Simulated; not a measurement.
# A decomposition energy, worked out: ZnS2

Theory: DFT PBE, scalar-relativistic, plane waves, PAW. Settings: cutoff 420 eV, Γ-centred meshes spaced at most about 0.3 Å⁻¹ (2π included), Gaussian smearing. No spin polarisation.

The zero of energy is the elements' standard structures at the same level; no fitted shifts are applied.

Temperature and zero-point effects are left out. The reference form of S is held partly by dispersion forces, which this level lacks.

A trial structure of ZnS2 (reached from: a cell proposed by chemical analogy; relaxed: space group Pa-3 (No. 205), a = 5.999 Å) has a formation energy of -0.373 eV/atom. It holds S–S pairs (shortest 2.09 Å). At its composition the lowest mixture among the elements and 2 reference phases computed alike (others may be missing) consists of these:

```
      phase   source  ΔE_f (eV/atom)
  S (solid)  element          -0.001
ZnS (F-43m)      COD          -0.822
```

The lowest database cell of S (-0.001) lies slightly below the reference, hence the non-zero entry.

Question: Write the balanced decomposition and find its energy per atom, per formula unit and per mole of formula units.

Answer: Balancing Zn and S gives ZnS2 → S + ZnS. The left side holds 3 atoms, and the products take 1/3 (S) and 2/3 (ZnS) of them. The mixture therefore lies at 1/3 × (-0.001) + 2/3 × (-0.822) = -0.548 eV/atom. The reaction energy is -0.548 − (-0.373) = -0.175 eV/atom. Times 3 atoms that is -0.525 eV per ZnS2, and times 96.485 it is -51 kJ per mole of ZnS2. Decomposition is downhill, so the trial structure is unstable against this mixture.
